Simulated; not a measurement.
**TiPd: relaxation of cell and atoms with PBEsol**

TiPd:

```
CELL_PARAMETERS angstrom
3.18000 0.00000 0.00000
0.00000 3.18000 0.00000
0.00000 0.00000 3.18000
ATOMIC_POSITIONS crystal
Pd 0.00000 0.00000 0.00000
Ti 0.50000 0.50000 0.50000
```

| Property | Result |
| --- | --- |
| Program | unnamed code |
| Task | relaxation of cell and atoms |
| Functional | PBEsol |
| Potentials or basis | built-in PAW |
| Cutoff | 420 eV (not typed: the program's choice for these potentials) |
| k mesh | 8 × 8 × 8 |
| Occupations | fermi-dirac, width 0.05 eV |
| Spin | no spin polarisation |
| Target pressure | 2 GPa |
| Target pressure (GPa) | 2 |

| Property | Result |
| --- | --- |
| Relaxed volume | 15.20 Å³/atom |
| Relaxed cell | a = 3.121 Å, b = 3.121 Å, c = 3.121 Å, α = 90.00°, β = 90.00°, γ = 90.00° |
| Space group after relaxing (to 0.05 Å) | Pm-3m (No. 221) |
| Energy change on relaxing (the enthalpy is what falls) | -14.5 meV/atom |
| Ionic steps | 5 |
| Pressure after relaxing | 2.0 GPa |
| Band gap on the k mesh | none (metal or under the smearing width) |

The path:
```csv
step,energy change (eV),largest force (eV/Å),volume (Å³)
1,0.0000,0.0000,32.16
2,-0.0310,0.0000,30.59
3,-0.0291,0.0000,30.39
4,-0.0294,0.0000,30.41
5,-0.0289,0.0000,30.41
```

Final structure:
```xyz
2
Lattice="3.1212 0.0000 0.0000 0.0000 3.1212 0.0000 0.0000 0.0000 3.1212" Properties=species:S:1:pos:R:3 pbc="T T T"
Pd    0.0000    0.0000    0.0000
Ti    1.5606    1.5606    1.5606
```

Levels at points of the mesh, in eV from the Fermi level:
```
              k point  band 11  band 12  band 13  band 14  band 15  band 16  band 17  band 18  band 19
   (0.00, 0.00, 0.00)    -5.46    -3.17    -3.17    -3.17     0.51     0.51     2.32     2.32     2.32
  (0.00, 0.00, -0.50)    -3.63    -3.49    -3.49    -2.74    -0.95    -0.50     0.39     0.39     1.65
 (0.00, -0.50, -0.50)    -4.18    -4.18    -1.99    -0.72     0.49     0.49     0.96     2.37     2.37
(-0.50, -0.50, -0.50)    -4.59    -1.94    -1.94    -1.81    -1.81    -1.81     2.53     2.53     7.11
```

It took 4.4 s on 2 threads of AMD EPYC 7R13 Processor (Zen 3) (shared host), peak memory 0.38 GiB.

Caveat: the plane-wave basis is chosen anew once the cell has moved, so the energies of steps on either side of that aren't comparable; the PAW data sets come from PBE, with cores solved anew for the run's functional, which leaves a small shift of forces and pressure.
